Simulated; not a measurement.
## NiO: equation of state with r2SCAN

The system is NiO.

```
Ni O
1.0
     0.00000    2.08590    2.08590
     2.08590    0.00000    2.08590
     2.08590    2.08590    0.00000
Ni O
1 1
Direct
  0.00000 0.00000 0.00000
  0.50000 0.50000 0.50000
```

* Program: an electronic-structure code
* Task: equation of state
* Functional: r2SCAN
* Potentials or basis: all-electron LAPW, scalar-relativistic
* Basis error allowed: 0.001 eV/atom
* k mesh: 11 × 11 × 11
* Occupations: fermi-dirac, width 0.05 eV
* Spin: collinear spin, ferromagnetic start
* Starting moments: [1.0, 0.0] μB

- Equilibrium volume: 9.18 Å³/atom
- Bulk modulus: 215 GPa
- Pressure derivative of the bulk modulus: 4.4

Energy against volume, from the lowest point:
| volume (Å³/atom) | energy (meV/atom) |
| --- | --- |
| 8.531 | 34.90 |
| 8.713 | 17.23 |
| 8.894 | 5.97 |
| 9.076 | 0.41 |
| 9.257 | 0.00 |
| 9.439 | 4.20 |
| 9.620 | 12.55 |

All runs of the series together: 2.3 min on 2 threads of Intel(R) Xeon(R) Platinum 8488C (Sapphire Rapids), with other jobs on the host.

Zero-point motion and thermal expansion aren't in these numbers.
